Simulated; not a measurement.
# Al2Os (I4/mmm): from strained cells to moduli

```
CELL_PARAMETERS angstrom
-1.57847 1.57847 4.15447
1.57847 -1.57847 4.15447
1.57847 1.57847 -4.15447
ATOMIC_POSITIONS crystal
Al 0.33870 0.33870 0.00000
Al 0.66130 0.66130 0.00000
Os 0.00000 0.00000 0.00000
```

Computed, not measured; unless marked otherwise by r²SCAN, all-electron LAPW, scalar-relativistic. k mesh 10×10×10, fixed occupations, basis error target 1 meV/atom. The cell was relaxed by PAW under this functional. The structure is one entry of a database and needn't be the stable phase.

The cell is tetragonal and carries a residual pressure of 0.09 GPa at this level. Each strain component that symmetry leaves independent is applied at ±0.005, the ions relax wherever a strain frees them, and the stress (tension positive, GPa) is read. Shears are engineering strains, γ = 2ε.

| strain | size | σxx | σyy | σzz | σyz | σxz | σxy |
| --- | --- | --- | --- | --- | --- | --- | --- |
| xx | -0.005 | -1.9137 | -0.7583 | -0.7051 | 0.0000 | 0.0000 | 0.0000 |
| xx | +0.005 | 1.6673 | 0.5539 | 0.5477 | 0.0000 | 0.0000 | 0.0000 |
| zz | -0.005 | -0.7256 | -0.7256 | -1.9388 | 0.0000 | 0.0000 | 0.0000 |
| zz | +0.005 | 0.5273 | 0.5273 | 1.6968 | 0.0000 | 0.0000 | 0.0000 |
| yz | -0.005 | -0.0988 | -0.0979 | -0.0756 | -1.0202 | 0.0000 | 0.0000 |
| yz | +0.005 | -0.0988 | -0.0979 | -0.0756 | 1.0202 | 0.0000 | 0.0000 |
| xy | -0.005 | -0.0991 | -0.0991 | -0.0772 | 0.0000 | 0.0000 | -0.8522 |
| xy | +0.005 | -0.0991 | -0.0991 | -0.0771 | 0.0000 | 0.0000 | 0.8522 |

A central difference gives one constant, for example C11 ≈ (1.6673 − (-1.9137))/(0.01) = 358.1 GPa; the program then imposes the crystal's symmetry on the whole matrix.

Problem. What are the independent elastic constants?

Solution. C11 = 358.1, C12 = 131.2, C13 = 125.3, C33 = 363.6, C44 = 204.0, C66 = 170.4 GPa.

Problem. Is the crystal stable against homogeneous strain?

Solution. The least eigenvalue of the 6×6 matrix is 170.4 GPa, so yes.

Problem. What moduli does a random aggregate of grains have?

Solution. Voigt and Reuss bounds: B from 204.8 to 204.8 and G from 152.1 to 162.2 GPa; their means are B = 204.8 and G = 157.2 GPa. Then E = 9BG/(3B + G) = 375.5 GPa, ν = (3B − 2G)/(6B + 2G) = 0.194 and B/G = 1.30, on the brittle side of Pugh's 1.75 (a rule of thumb, made for metals; it doesn't predict ductility here).

Problem. With the density of 9.794 g/cm³, how fast does sound travel, and what Debye temperature follows?

Solution. 

```csv
direction,slow (m/s),middle (m/s),fast (m/s)
x,4172,4565,6047
y,4172,4565,6047
z,4565,4565,6093
```

The mean of v⁻³ over directions and branches gives v_m = 4393 m/s and θ_D = (ħ/k_B) v_m (6π²n)^(1/3) = 545 K, n being atoms per volume. Young's modulus spans 290 to 440 GPa over directions, and the universal anisotropy index is 0.33.

Problem. How far do the constants move if PAW replaces LAPW in the same cell?

Solution. 

```tsv
constant	LAPW (GPa)	PAW (GPa)	difference
C11	358.1	359.1	1.0
C12	131.2	131.7	0.5
C13	125.3	126.0	0.7
C33	363.6	365.0	1.4
C44	204.0	204.0	0.0
C66	170.4	170.2	-0.2
```

Caveats: no spin-orbit coupling on heavy atoms; the frozen-core PAW files of the compared runs were fitted under PBE, their cores solved anew for this functional.

Timing: of two timed runs behind this (r2SCAN elastic-constant; inputs of 3 atoms), the shorter needed 6.8 min of wall time and the longer 31 min, on 2 threads of Intel Xeon at 2.5 GHz (Skylake/Cascade Lake). Launch command: `dft run input.yaml --threads 2 --pin off --max-ram 5120MiB --backend cpu --events-out ev --progress --plain --runs-dir out`. The hosts were shared, so the times are rough. The program was a development build.
